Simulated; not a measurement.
These are results of DFT PBE, scalar-relativistic, plane waves, PAW, not measurements. Settings: cutoff 420 eV, Γ-centred meshes spaced at most about 0.3 Å⁻¹, and about 0.25 Å⁻¹ or finer for metals (2π included), Gaussian smearing. Collinear spin in cells that started with moments and kept them past the coarse steps, no spin elsewhere.

All energies are static (0 K, no zero-point motion).

Compare these two cells of Co3Si, each relaxed at this level.

A. (site moments Co 1.4 (×3) μB)

```yaml
crystal:
  lattice:
    - [-2.33673, 2.33673, 2.33673]
    - [2.33673, -2.33673, 2.33673]
    - [2.33673, 2.33673, -2.33673]
  atoms:
    - { symbol: Co, position: [0.00000, 0.50000, 0.50000] }
    - { symbol: Co, position: [0.50000, 0.00000, 0.50000] }
    - { symbol: Co, position: [0.50000, 0.50000, 0.00000] }
    - { symbol: Si, position: [0.00000, 0.00000, 0.00000] }
```

B. (site moments Co 1.4 (×3) μB)

```yaml
crystal:
  lattice:
    - [2.30887, 1.33302, 3.83338]
    - [-2.30887, 1.33302, 3.83338]
    - [0.00000, -2.66605, 3.83338]
  atoms:
    - { symbol: Co, position: [0.50000, 0.50000, 0.00000] }
    - { symbol: Co, position: [0.00000, 0.50000, 0.50000] }
    - { symbol: Co, position: [0.50000, 0.00000, 0.50000] }
    - { symbol: Si, position: [0.50000, 0.50000, 0.50000] }
```

Question: Which is lower in energy, and by how much?

Answer: A is lower, by 0.33 eV/atom. A has space group Im-3m (No. 229), 12.8 Å³/atom and no gap on its mesh; B has space group R-3m (No. 166), 17.7 Å³/atom and no gap. The denser one is the lower, and pressure would at first widen the difference. Even the lower one lies +0.48 eV/atom against the reference forms of the elements (uncorrected), so neither is stable at this level. In A, Co has 2 Si at 2.34 Å and 4 Co at 2.34 Å; around Si lie 6 Co at 2.34 Å. In B, Co is surrounded by 4 Co at 2.31 Å and 2 Si at 2.33 Å; around Si lie 6 Co at 2.33 Å. Both come from invented guesses. A third cell relaxed alike, in P6_3/mmc (a Materials Project cell), lies 0.73 eV/atom below the lower of the two.

The magnetic state reached may not be the lowest. Cells relaxed within their symmetry can be saddle points. Some structure types and database cells were kept out of the candidates from the start, so a known form may be missing.

Time and hardware: 3 of the runs behind this (PBE cell relaxation; inputs of 4 to 8 atoms) needed 1.8 to 9.2 min of wall time each, on one thread of Intel Xeon Platinum 8259CL (Skylake/Cascade Lake). Launch command: `dft run input.yaml --threads 1 --pin off --max-ram 2560MiB --backend cpu --events-out ev --progress --plain --runs-dir out`. The hosts were shared, and the program was a development build.
